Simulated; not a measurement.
A relaxation computed with an electronic-structure code, from input to last step.

```yaml
crystal:
  lattice:
    - [5.8216461941, 3.3611289973, -6.3938253833]
    - [0.0, -6.7222579946, -6.3938253833]
    - [-5.8216461941, 3.3611289973, -6.3938253833]
  atoms:
    - { symbol: Sb, position: [0.0627193426, 0.3926367361, 0.0601457211] }
    - { symbol: Ga, position: [0.0564154299, 0.0501141043, 0.3922372149] }
    - { symbol: Ga, position: [0.3925606322, 0.390030177, 0.7154227766] }
    - { symbol: Ga, position: [0.715127552, 0.3908690833, 0.3922149722] }
    - { symbol: Ga, position: [0.3925287869, 0.0478968033, 0.0575894557] }
    - { symbol: Ga, position: [0.0563853332, 0.7247226954, 0.7176796527] }
    - { symbol: Ga, position: [0.3869567402, 0.7214344178, 0.3890091197] }
    - { symbol: Ga, position: [0.7219125255, 0.0551146418, 0.7226665133] }
    - { symbol: Ga, position: [0.7150595274, 0.7246647086, 0.0584568448] }
    - { symbol: Ga, position: [0.7751006458, 0.1083397369, 0.1164299303] }
    - { symbol: Ga, position: [0.7763648743, 0.7781157911, 0.4457124491] }
    - { symbol: Ga, position: [0.1150446226, 0.1088254908, 0.7763734209] }
    - { symbol: Ga, position: [0.4444098203, 0.1098136892, 0.4454511517] }
    - { symbol: Ga, position: [0.1121812043, 0.7819940404, 0.1135761514] }
    - { symbol: Ga, position: [0.7751570439, 0.4487826803, 0.7759496467] }
    - { symbol: Ga, position: [0.1121912738, 0.4460418186, 0.4495393635] }
    - { symbol: Ga, position: [0.4444072452, 0.7778675061, 0.777384039] }
    - { symbol: Ga, position: [0.4499458842, 0.4451672392, 0.1127220759] }
    - { symbol: P, position: [0.9224688758, 0.2575632398, 0.9268743033] }
    - { symbol: P, position: [0.9302118918, 0.9305538076, 0.2665797299] }
    - { symbol: P, position: [0.2653772035, 0.2635615649, 0.5978878946] }
    - { symbol: P, position: [0.5973221535, 0.2633445856, 0.2666507571] }
    - { symbol: P, position: [0.265379545, 0.930342311, 0.9311200475] }
    - { symbol: P, position: [0.9302094494, 0.5990012199, 0.5981451432] }
    - { symbol: P, position: [0.2628177651, 0.5952948399, 0.2628516961] }
    - { symbol: P, position: [0.5972605828, 0.930904231, 0.5984810219] }
    - { symbol: P, position: [0.5973421763, 0.5990646341, 0.930899749] }
    - { symbol: P, position: [0.9795460141, 0.3135574909, 0.3439771588] }
    - { symbol: P, position: [0.9861060603, 0.987018135, 0.6545137441] }
    - { symbol: P, position: [0.3493172768, 0.3091715943, 0.9781738309] }
    - { symbol: P, position: [0.6544607626, 0.3193103414, 0.6540847359] }
    - { symbol: P, position: [0.3194984224, 0.9859245761, 0.3206099283] }
    - { symbol: P, position: [0.976483495, 0.6756293851, 0.9845013113] }
    - { symbol: P, position: [0.3194826355, 0.6530618735, 0.6534869591] }
    - { symbol: P, position: [0.6544267736, 0.9865321197, 0.9868751445] }
    - { symbol: P, position: [0.6511956934, 0.6538761979, 0.3214442204] }
  host:
    lattice:
      - [3.8810974627, 0.0, 0.0]
      - [-1.9405487314, 3.3611289973, 0.0]
      - [0.0, 0.0, 6.3938253833]
    atoms:
      - { symbol: Ga, position: [0.6666666667, 0.3333333333, 0.4999503395] }
      - { symbol: Ga, position: [0.3333333333, 0.6666666667, -4.96605e-05] }
      - { symbol: P, position: [0.6666666667, 0.3333333333, 0.8740496605] }
      - { symbol: P, position: [0.3333333333, 0.6666666667, 0.3740496605] }
total_charge: 2
basis:
  ecutwfc: 420
  xc_grid: 2
kpoints:
  mp_grid: { grid: [2, 2, 2], shift: [0.5, 0.5, 0.5] }
hamiltonian:
  xc: pbe
scf:
  occupations: { method: gaussian, width: 0.01 }
output:
  forces: true
  stress: false
  eigenvalues: true
  charged_corrections:
    defect_position: [0.05557211, 0.38890544, 0.05557211]
    epsilon: [[12.1747, 0.0, 0.0], [0.0, 12.1747, 0.0], [0.0, 0.0, 12.9626]]
  write_density: true
  write_potential: true
  elf: true
  volumetric_format: npy
relax:
  adjacent_minimum: "off"
  f_tol: 0.025
  max_steps: 45
```

```bash
dft run input.yaml --threads 4 --pin off --max-ram 10240MiB --backend cpu --events-out ev --progress --plain --runs-dir out
```

Level of theory: DFT PBE, scalar-relativistic, plane waves, PAW.

The cell holds a point defect: Sb on a Ga site (b), charge +2.

Of 4 frames 4 are shown, positions in Å and forces in eV/Å; the SCF threshold varies from step to step.

```xyz
36
Lattice="5.8216 3.3611 -6.3938 0.0000 -6.7223 -6.3938 -5.8216 3.3611 -6.3938" Properties=species:S:1:pos:R:3:forces:R:3 pbc="T T T" step=1 free_energy_over_end_meV_per_atom=5.44
Sb    0.0150   -2.2264   -3.2960   -0.0276    0.0739    0.4282
Ga   -1.9550    1.1711   -3.1890    0.1644    0.2655    0.1661
Ga   -1.8796    1.1022   -9.5780    0.1230   -0.2903    0.1869
Ga    1.8799    1.0944   -9.5793   -0.0585   -0.2552    0.1453
Ga    1.9499    1.1909   -3.1842   -0.2211    0.3410    0.2222
Ga   -3.8498   -2.2700   -9.5830    0.1579    0.0670    0.1019
Ga   -0.0119   -2.2415   -9.5741    0.0029   -0.0052    0.0100
Ga   -0.0044    4.4849   -9.5888    0.0237    0.0092    0.1405
Ga    3.8225   -2.2715   -9.5791   -0.4204    0.0212    0.2192
Ga    3.8345    2.2683   -6.3930   -0.2398    0.1510   -0.0587
Ga    1.9249   -1.1231  -12.7889   -0.0562   -0.0364   -0.0126
Ga   -3.8500    2.2646   -6.3954    0.1095    0.0684   -0.0427
Ga   -0.0061    2.2527   -6.3917   -0.0029    0.0702   -0.0056
Ga   -0.0081   -4.4980   -6.4434   -0.0009    0.0766   -0.3509
Ga   -0.0046    2.1966  -12.7869    0.0051   -0.1895   -0.0716
Ga   -1.9639   -1.1104   -6.4435    0.0735   -0.0180   -0.3569
Ga   -1.9385   -1.1224  -12.7855    0.0587   -0.0382   -0.0095
Ga    1.9632   -1.1013   -6.4439   -0.0832   -0.0408   -0.3300
P    -0.0256    4.4845  -13.4712    0.2223   -0.0077   -0.5640
P     3.8634   -2.2329  -13.6019   -0.0062   -0.0268    0.0036
P    -1.9358    1.1298   -7.2047   -0.0390    0.0003    0.0066
P     1.9251    1.1337   -7.2079    0.0098    0.0156    0.0203
P    -3.8757   -2.2324  -13.5987   -0.0127   -0.0217    0.0312
P     1.9332    1.1104  -13.6019   -0.0284    0.0251    0.0099
P    -0.0002   -2.2349   -7.1673    0.0001   -0.0018    0.0490
P    -0.0071   -2.2387  -13.5974   -0.0036   -0.0014   -0.0135
P    -1.9419    1.1096  -13.6016    0.0144    0.0004    0.0277
P     3.7001    2.3407  -10.4672    0.5940   -0.3521    0.1724
P     1.9304   -1.1207  -16.8007   -0.1376   -0.0651   -0.0951
P    -3.6610    2.3835  -10.4645   -0.7927   -0.6009    0.0832
P     0.0022    2.2517  -10.4082    0.0070    0.1694   -0.0861
P    -0.0065   -4.4762  -10.3966    0.0018   -0.0279   -0.0231
P    -0.0467    2.0494  -16.8581    0.4317    0.6428    0.1313
P    -1.9445   -1.1198  -10.3966   -0.0594    0.0328   -0.0314
P    -1.9354   -1.1151  -16.8019    0.1598   -0.0787   -0.0873
P     1.9197   -1.1264  -10.3997    0.0309    0.0272   -0.0173
36
Lattice="5.8216 3.3611 -6.3938 0.0000 -6.7223 -6.3938 -5.8216 3.3611 -6.3938" Properties=species:S:1:pos:R:3:forces:R:3 pbc="T T T" step=2 free_energy_over_end_meV_per_atom=0.88
Sb   -0.0104   -2.2283   -3.1503    0.0490   -0.0704   -0.6261
Ga   -1.9376    1.1755   -3.1866    0.0336    0.1149    0.0119
Ga   -1.9022    1.0915   -9.5802    0.0582   -0.0585   -0.0012
Ga    1.8946    1.0872   -9.5789   -0.0663   -0.0588   -0.0085
Ga    1.9275    1.1754   -3.1872   -0.0021    0.1267    0.0062
Ga   -3.8319   -2.2616   -9.5775    0.0362    0.0241   -0.0134
Ga   -0.0098   -2.2378   -9.5952   -0.0024    0.0007    0.0138
Ga   -0.0048    4.4861   -9.5843   -0.0217   -0.0001   -0.0167
Ga    3.8308   -2.2469   -9.5821   -0.1358   -0.0654    0.0074
Ga    3.8252    2.2758   -6.4013   -0.1586    0.0836    0.1003
Ga    1.9223   -1.1248  -12.7980   -0.0070   -0.0028    0.0288
Ga   -3.8326    2.2754   -6.3979    0.1171    0.0777    0.0569
Ga   -0.0071    2.2586   -6.4033    0.0030    0.0096    0.0179
Ga   -0.0050   -4.4838   -6.4596   -0.0026    0.0991   -0.0852
Ga   -0.0038    2.1822  -12.7933   -0.0168   -0.1508    0.0702
Ga   -1.9507   -1.1128   -6.4579    0.0917   -0.0471   -0.1076
Ga   -1.9343   -1.1238  -12.7987    0.0073   -0.0028    0.0119
Ga    1.9431   -1.1118   -6.4619   -0.0912   -0.0508   -0.0622
P    -0.0074    4.4856  -13.4682    0.0285   -0.0043    0.3695
P     3.8661   -2.2272  -13.6036    0.0151   -0.0286    0.0370
P    -1.9342    1.1283   -7.2098   -0.0247   -0.0041    0.0452
P     1.9217    1.1304   -7.2091    0.0434   -0.0045    0.0443
P    -3.8765   -2.2282  -13.6028   -0.0194   -0.0279    0.0333
P     1.9398    1.1109  -13.6009   -0.0162    0.0191    0.0312
P    -0.0051   -2.2364   -7.1921    0.0032    0.0032   -0.1065
P    -0.0062   -2.2374  -13.6023    0.0023    0.0019   -0.0113
P    -1.9477    1.1104  -13.6049    0.0224    0.0399    0.0484
P     3.7810    2.3020  -10.4464   -0.0821    0.0058    0.0850
P     1.9310   -1.1215  -16.8025   -0.0737   -0.0417   -0.0503
P    -3.7931    2.2998  -10.4423    0.0555    0.0163    0.0330
P    -0.0013    2.2504  -10.4089   -0.0229    0.0917   -0.0501
P    -0.0052   -4.4725  -10.4128   -0.0063    0.0188    0.0133
P    -0.0067    2.1401  -16.8392    0.0676   -0.0299    0.0936
P    -1.9438   -1.1174  -10.4147    0.0372   -0.0235    0.0219
P    -1.9391   -1.1134  -16.8028    0.0647   -0.0669   -0.0484
P     1.9252   -1.1226  -10.4124    0.0136    0.0059    0.0060
36
Lattice="5.8216 3.3611 -6.3938 0.0000 -6.7223 -6.3938 -5.8216 3.3611 -6.3938" Properties=species:S:1:pos:R:3:forces:R:3 pbc="T T T" step=3 free_energy_over_end_meV_per_atom=0.03
Sb   -0.0050   -2.2362   -3.2083   -0.0003    0.0000    0.0499
Ga   -1.9362    1.1914   -3.1793   -0.0248    0.0054    0.0004
Ga   -1.8923    1.0828   -9.5732    0.0164    0.0198    0.0001
Ga    1.8817    1.0825   -9.5736   -0.0158    0.0213    0.0008
Ga    1.9259    1.1917   -3.1800    0.0239    0.0056    0.0019
Ga   -3.8224   -2.2621   -9.5731   -0.0109   -0.0222    0.0013
Ga   -0.0053   -2.2365   -9.6031   -0.0005    0.0000   -0.0082
Ga   -0.0055    4.4858   -9.5838    0.0031   -0.0004   -0.0032
Ga    3.8138   -2.2613   -9.5741    0.0068   -0.0263    0.0027
Ga    3.8130    2.2814   -6.3953    0.0353   -0.0203   -0.0067
Ga    1.9202   -1.1248  -12.7940    0.0203    0.0140   -0.0174
Ga   -3.8233    2.2825   -6.3948   -0.0367   -0.0259   -0.0072
Ga   -0.0054    2.2624   -6.4003   -0.0007   -0.0247   -0.0163
Ga   -0.0057   -4.4723   -6.4657    0.0009   -0.0263    0.0190
Ga   -0.0060    2.1718  -12.7891    0.0044    0.0436   -0.0075
Ga   -1.9420   -1.1180   -6.4655   -0.0241    0.0135    0.0177
Ga   -1.9311   -1.1249  -12.7952   -0.0199    0.0131   -0.0122
Ga    1.9316   -1.1178   -6.4664    0.0205    0.0115    0.0217
P    -0.0052    4.4858  -13.4708    0.0016   -0.0006    0.0159
P     3.8656   -2.2244  -13.5956    0.0016   -0.0024   -0.0070
P    -1.9308    1.1278   -7.2018   -0.0010    0.0000   -0.0074
P     1.9199    1.1278   -7.2022    0.0015   -0.0001   -0.0069
P    -3.8769   -2.2241  -13.5961   -0.0005   -0.0012   -0.0085
P     1.9406    1.1101  -13.5955   -0.0017    0.0014   -0.0074
P    -0.0055   -2.2361   -7.2090    0.0012    0.0007   -0.0263
P    -0.0052   -2.2365  -13.6048   -0.0005    0.0000    0.0221
P    -1.9514    1.1099  -13.5964    0.0015    0.0015   -0.0081
P     3.7680    2.3072  -10.4441   -0.0133    0.0069   -0.0055
P     1.9238   -1.1230  -16.8042    0.0170    0.0109   -0.0002
P    -3.7782    2.3073  -10.4444    0.0131    0.0072   -0.0083
P    -0.0053    2.2586  -10.4110   -0.0006   -0.0229    0.0020
P    -0.0054   -4.4665  -10.4118    0.0014    0.0049    0.0047
P    -0.0043    2.1208  -16.8380   -0.0002   -0.0161   -0.0071
P    -1.9362   -1.1213  -10.4125    0.0052   -0.0028    0.0059
P    -1.9340   -1.1228  -16.8047   -0.0197    0.0131    0.0003
P     1.9261   -1.1217  -10.4118   -0.0043   -0.0023    0.0051
36
Lattice="5.8216 3.3611 -6.3938 0.0000 -6.7223 -6.3938 -5.8216 3.3611 -6.3938" Properties=species:S:1:pos:R:3:forces:R:3 pbc="T T T" step=4 free_energy_over_end_meV_per_atom=0.00
Sb   -0.0052   -2.2363   -3.2039    0.0001   -0.0004    0.0017
Ga   -1.9387    1.1933   -3.1801    0.0064   -0.0014    0.0019
Ga   -1.8900    1.0843   -9.5740   -0.0047   -0.0048    0.0015
Ga    1.8795    1.0844   -9.5741    0.0046   -0.0049    0.0021
Ga    1.9282    1.1932   -3.1802   -0.0064   -0.0016    0.0017
Ga   -3.8233   -2.2645   -9.5739    0.0015    0.0066    0.0015
Ga   -0.0052   -2.2364   -9.6062    0.0001    0.0002   -0.0055
Ga   -0.0053    4.4859   -9.5805    0.0002    0.0000    0.0046
Ga    3.8131   -2.2644   -9.5742   -0.0020    0.0064    0.0020
Ga    3.8166    2.2793   -6.3960   -0.0070    0.0041   -0.0005
Ga    1.9236   -1.1228  -12.7963    0.0011    0.0005    0.0017
Ga   -3.8269    2.2794   -6.3959    0.0067    0.0038   -0.0009
Ga   -0.0052    2.2586   -6.4025    0.0003   -0.0009    0.0017
Ga   -0.0052   -4.4738   -6.4635   -0.0002   -0.0020   -0.0031
Ga   -0.0053    2.1765  -12.7899    0.0003   -0.0077   -0.0006
Ga   -1.9428   -1.1176   -6.4633   -0.0020    0.0007   -0.0038
Ga   -1.9341   -1.1228  -12.7964   -0.0008    0.0007    0.0022
Ga    1.9324   -1.1177   -6.4635    0.0017    0.0011   -0.0032
P    -0.0052    4.4858  -13.4676    0.0000    0.0000   -0.0033
P     3.8671   -2.2259  -13.5968   -0.0010    0.0003   -0.0001
P    -1.9323    1.1270   -7.2030    0.0006    0.0008    0.0000
P     1.9219    1.1270   -7.2031   -0.0010    0.0009    0.0000
P    -3.8776   -2.2259  -13.5969    0.0012    0.0002    0.0001
P     1.9401    1.1119  -13.5968   -0.0004   -0.0009   -0.0001
P    -0.0053   -2.2364   -7.2115   -0.0001    0.0001    0.0006
P    -0.0052   -2.2364  -13.6006   -0.0002    0.0000    0.0007
P    -1.9505    1.1119  -13.5970    0.0004   -0.0013    0.0004
P     3.7668    2.3081  -10.4429   -0.0009    0.0004    0.0009
P     1.9234   -1.1228  -16.8052   -0.0011   -0.0008   -0.0015
P    -3.7773    2.3080  -10.4431    0.0010    0.0006    0.0014
P    -0.0053    2.2588  -10.4114   -0.0001    0.0014   -0.0015
P    -0.0053   -4.4672  -10.4125    0.0000   -0.0001   -0.0006
P    -0.0051    2.1193  -16.8368    0.0000   -0.0012    0.0012
P    -1.9372   -1.1210  -10.4126   -0.0001    0.0001   -0.0006
P    -1.9340   -1.1228  -16.8052    0.0017   -0.0010   -0.0018
P     1.9268   -1.1209  -10.4125   -0.0001   -0.0001   -0.0006
```

The run took 2.2 min on 4 threads of Arm Neoverse V2, on a shared host, peak memory 2.8 GiB.